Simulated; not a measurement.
Input, command and steps of a relaxation.

```yaml
crystal:
  lattice:
    - [3.931, 0.0, 0.0]
    - [0.0, 3.931, 0.0]
    - [0.0, 0.0, 3.931]
  atoms:
    - { symbol: Na, position: [0.0, 0.0, 0.0] }
    - { symbol: Ta, position: [0.5, 0.5, 0.5] }
    - { symbol: O, position: [0.5, 0.5, 0.0] }
    - { symbol: O, position: [0.0, 0.5, 0.5] }
    - { symbol: O, position: [0.5, 0.0, 0.5] }
basis:
  ecutwfc: 420
kpoints:
  mp_grid: { grid: [8, 8, 8] }
hamiltonian:
  xc: pbe
scf:
  occupations: { method: gaussian, width: 0.02 }
output:
  forces: true
  stress: true
  eigenvalues: true
  write_density: true
  write_potential: true
  elf: true
  volumetric_format: npy
relax:
  adjacent_minimum: "off"
  f_tol: 0.005
  max_steps: 80
  cell: { stress_tol: 0.05 }
```

```bash
dft run input.yaml --threads 1 --pin off --max-ram 2560MiB --backend cpu --events-out ev --progress --plain --runs-dir out
```

These are results of DFT PBE, scalar-relativistic, plane waves, PAW, not measurements.

Of 6 frames 6 are shown, positions in Å and forces in eV/Å; the SCF threshold varies from step to step. Steps run on the plane waves of an earlier cell, with a Pulay correction in the pressure. The basis is chosen afresh for the last frame, the zero of the energies, and at times for earlier ones too; energy and pressure step there, also at an unchanged geometry.

```xyz
5
Lattice="3.9310 0.0000 0.0000 0.0000 3.9310 0.0000 0.0000 0.0000 3.9310" Properties=species:S:1:pos:R:3:forces:R:3 pbc="T T T" step=1 free_energy_over_end_meV_per_atom=9.56 pressure_GPa=7.31
Na    0.0000    0.0000    0.0000    0.0000    0.0000    0.0000
Ta    1.9655    1.9655    1.9655    0.0000    0.0000    0.0000
O     1.9655    1.9655    0.0000    0.0000    0.0000    0.0000
O     0.0000    1.9655    1.9655    0.0000    0.0000    0.0000
O     1.9655    0.0000    1.9655    0.0000    0.0000    0.0000
5
Lattice="3.9812 0.0000 0.0000 0.0000 3.9812 0.0000 0.0000 0.0000 3.9812" Properties=species:S:1:pos:R:3:forces:R:3 pbc="T T T" step=2 free_energy_over_end_meV_per_atom=2.19 pressure_GPa=-0.91
Na    0.0000    0.0000    0.0000    0.0000    0.0000    0.0000
Ta    1.9906    1.9906    1.9906    0.0000    0.0000    0.0000
O     1.9906    1.9906    0.0000    0.0000    0.0000    0.0000
O     0.0000    1.9906    1.9906    0.0000    0.0000    0.0000
O     1.9906    0.0000    1.9906    0.0000    0.0000    0.0000
5
Lattice="3.9755 0.0000 0.0000 0.0000 3.9755 0.0000 0.0000 0.0000 3.9755" Properties=species:S:1:pos:R:3:forces:R:3 pbc="T T T" step=3 free_energy_over_end_meV_per_atom=1.84 pressure_GPa=-0.04
Na    0.0000    0.0000    0.0000    0.0000    0.0000    0.0000
Ta    1.9878    1.9878    1.9878    0.0000    0.0000    0.0000
O     1.9878    1.9878    0.0000    0.0000    0.0000    0.0000
O     0.0000    1.9878    1.9878    0.0000    0.0000    0.0000
O     1.9878    0.0000    1.9878    0.0000    0.0000    0.0000
5
Lattice="3.9755 0.0000 0.0000 0.0000 3.9755 0.0000 0.0000 0.0000 3.9755" Properties=species:S:1:pos:R:3:forces:R:3 pbc="T T T" step=4 free_energy_over_end_meV_per_atom=0.08 pressure_GPa=0.21
Na    0.0000    0.0000    0.0000    0.0000    0.0000    0.0000
Ta    1.9878    1.9878    1.9878    0.0000    0.0000    0.0000
O     1.9878    1.9878    0.0000    0.0000    0.0000    0.0000
O     0.0000    1.9878    1.9878    0.0000    0.0000    0.0000
O     1.9878    0.0000    1.9878    0.0000    0.0000    0.0000
5
Lattice="3.9769 0.0000 0.0000 0.0000 3.9769 0.0000 0.0000 0.0000 3.9769" Properties=species:S:1:pos:R:3:forces:R:3 pbc="T T T" step=5 free_energy_over_end_meV_per_atom=0.12 pressure_GPa=0.00
Na    0.0000    0.0000    0.0000    0.0000    0.0000    0.0000
Ta    1.9884    1.9884    1.9884    0.0000    0.0000    0.0000
O     1.9884    1.9884    0.0000    0.0000    0.0000    0.0000
O     0.0000    1.9884    1.9884    0.0000    0.0000    0.0000
O     1.9884    0.0000    1.9884    0.0000    0.0000    0.0000
5
Lattice="3.9769 0.0000 0.0000 0.0000 3.9769 0.0000 0.0000 0.0000 3.9769" Properties=species:S:1:pos:R:3:forces:R:3 pbc="T T T" step=6 free_energy_over_end_meV_per_atom=0.00 pressure_GPa=0.01
Na    0.0000    0.0000    0.0000    0.0000    0.0000    0.0000
Ta    1.9884    1.9884    1.9884    0.0000    0.0000    0.0000
O     1.9884    1.9884    0.0000    0.0000    0.0000    0.0000
O     0.0000    1.9884    1.9884    0.0000    0.0000    0.0000
O     1.9884    0.0000    1.9884    0.0000    0.0000    0.0000
```

It took 24 s on 1 thread of Arm Neoverse V1, with other jobs on the host, peak memory 0.35 GiB.

Spin–orbit coupling is left out, which can shift energies with elements as heavy as these.